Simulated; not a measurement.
This script for relaxations under a series of pressures of GaAs, space group Imm2 with the DFT code, driven from Python holds a mistake.

The script, `compress_gaas.py`:
```python
import dft as az
import numpy as np
import pandas as pd

SETTINGS = {
    "xc": "pbe",
    "dispersion": "d3bjatm",
    "mesh": (8, 8, 8),
}

def edges_and_angles(cell):
    cell = np.asarray(cell)
    a, b, c = np.linalg.norm(cell, axis=1)
    cosines = cell[1] @ cell[2] / (b * c), cell[0] @ cell[2] / (a * c), cell[0] @ cell[1] / (a * b)
    return (a, b, c, *np.degrees(np.arccos(cosines)))


def main() -> None:
    xtal = (
        az.Lattice.from_parameters(4.9561, 5.263408, 2.969666, alpha=90, beta=90, gamma=90)
        .space_group(44, hermann_mauguin="Imm2")
        .atom("Ga", [0.0, 0.5, 0.102063])
        .atom("As", [0.0, 0.0, 0.952416])
        .primitive()
    )

    base = (
        xtal.calculation()
        .functional(SETTINGS["xc"], dispersion=SETTINGS["dispersion"])
        .pseudopotentials("paw")
        .kpoints(*SETTINGS["mesh"])
        .occupations(az.OccupationsMethod.FIXED)
    )

    rows = []
    for pressure in [0, 5, 10, 20]:
        res = base.relax(cell=True, pressure=pressure, force_tolerance=0.005, max_steps=100).run(threads=1)
        cell = res.lattice.cell_ang
        n_atoms = len(res.lattice.sites)
        volume = abs(np.linalg.det(cell)) / n_atoms
        enthalpy = res.report["free_energy_ev"] / n_atoms + pressure * volume / 160.21766
        rows.append((pressure, volume, enthalpy, *edges_and_angles(cell)))
        print(f"{pressure} GPa done: {volume:.4f} A^3/atom")

    table = pd.DataFrame(rows, columns=["P_GPa", "V_A3_atom", "H_eV_atom", "a", "b", "c", "alpha", "beta", "gamma"])
    print(table.round(4).to_string(index=False))
    p, v = np.array([row[0] for row in rows], float), np.array([row[1] for row in rows])
    print("mean bulk modulus between rows (GPa):", np.round(-np.diff(p) / np.diff(np.log(v)), 1))


if __name__ == "__main__":
    main()
```

```console
$ python compress_gaas.py
DeckWarning: basis.ecutwfc = 420 eV, auto-derived from the records' recommended cutoffs: set by Ga (normal level)
RunWarning: iter 1: σ=0 fill of 14 bands saw a band overlap (occupied 12.6154 eV > unoccupied 8.2406 eV) — on an unconverged iterate often a transient of an unconverged empty band; one that stands at the close is told there (band_overlap_at_count); if the run fails to converge, the spectrum is likely genuinely [...]
RunWarning: the bands overlap at the fill by count (14 filled at each k-point of a channel): the highest filled level, 11.229253 eV at k-index 4, stands 2.9231 eV over the lowest empty one, 8.306172 eV at k-index 74, so that a fill of the lowest levels lies lower and no gap is reported. A metal, or a carrier in a [...]
0 GPa done: 19.6783 A^3/atom
5 GPa done: 18.2995 A^3/atom
10 GPa done: 17.3692 A^3/atom
20 GPa done: 16.0350 A^3/atom
 P_GPa  V_A3_atom  H_eV_atom      a      b      c   alpha    beta    gamma
     0    19.6783 -4319.6779 4.0932 4.0932 4.0932 95.7937 95.9317 142.7223
     5    18.2995 -4319.0874 3.9811 3.9811 3.9811 96.0565 95.9985 142.1845
    10    17.3692 -4318.5314 3.9069 3.9069 3.9069 96.0352 96.1560 141.9640
    20    16.0350 -4317.4916 3.7941 3.7941 3.7941 96.2297 96.2220 141.5456
mean bulk modulus between rows (GPa): [ 68.8  95.8 125.1]
```
(Warnings from the package without file and line, shortened, repeats left out.)

The script ran to its end, but the result can't be trusted. Why?

The fault: fixed occupations, though the bands overlap at this level of theory. Mended:

```diff
--- before
+++ after
@@ -8,2 +8,4 @@
     "mesh": (8, 8, 8),
+    "occupations": "fermi_dirac",
+    "smearing_width": 0.1,
 }
@@ -31,3 +33,3 @@
         .kpoints(*SETTINGS["mesh"])
-        .occupations(az.OccupationsMethod.FIXED)
+        .occupations(SETTINGS["occupations"], width=SETTINGS["smearing_width"])
     )
```

After the fix:

```console
$ python compress_gaas.py
DeckWarning: basis.ecutwfc = 420 eV, auto-derived from the records' recommended cutoffs: set by Ga (normal level)
0 GPa done: 18.4962 A^3/atom
5 GPa done: 17.4405 A^3/atom
10 GPa done: 16.6532 A^3/atom
20 GPa done: 15.4988 A^3/atom
 P_GPa  V_A3_atom  H_eV_atom      a      b      c   alpha    beta    gamma
     0    18.4962 -4319.9601 3.8620 3.8620 3.8620 98.2598 97.7368 136.1962
     5    17.4405 -4319.4003 3.7915 3.7915 3.7915 97.8318 97.9966 136.4373
    10    16.6532 -4318.8688 3.7366 3.7366 3.7366 97.8737 97.8434 136.5976
    20    15.4988 -4317.8678 3.6518 3.6518 3.6518 97.7948 97.7849 136.7959
mean bulk modulus between rows (GPa): [ 85.1 108.2 139.2]
```
(Warnings from the package without file and line.)

What to keep in mind:
- Absolute energies stand on the zero of these potentials, so only differences at equal settings mean something.
- At a fixed pressure a relaxation lowers the enthalpy F + PV, while F alone can rise.
- Dispersion corrections can be off by several per cent in the lattices of metals, and by several GPa in the pressure at a fixed cell.
- For a metal this k-point mesh is coarse: on a finer one energies can move by several to tens of meV an atom and pressures by half a GPa or more, differences at one mesh by less.
- Edges and angles are those of the cell as typed, here a primitive one, not of the conventional cell.
- This cell is a computed structure, which may not be the phase found in nature.
- Symmetry holds the cell in this phase, whether or not it is the stable one at each pressure.
- Processor time in the engine: 3.7 min on 1 thread of Intel(R) Xeon(R) Processor @ 2.30GHz, on a shared host, peak memory 0.64 GiB.
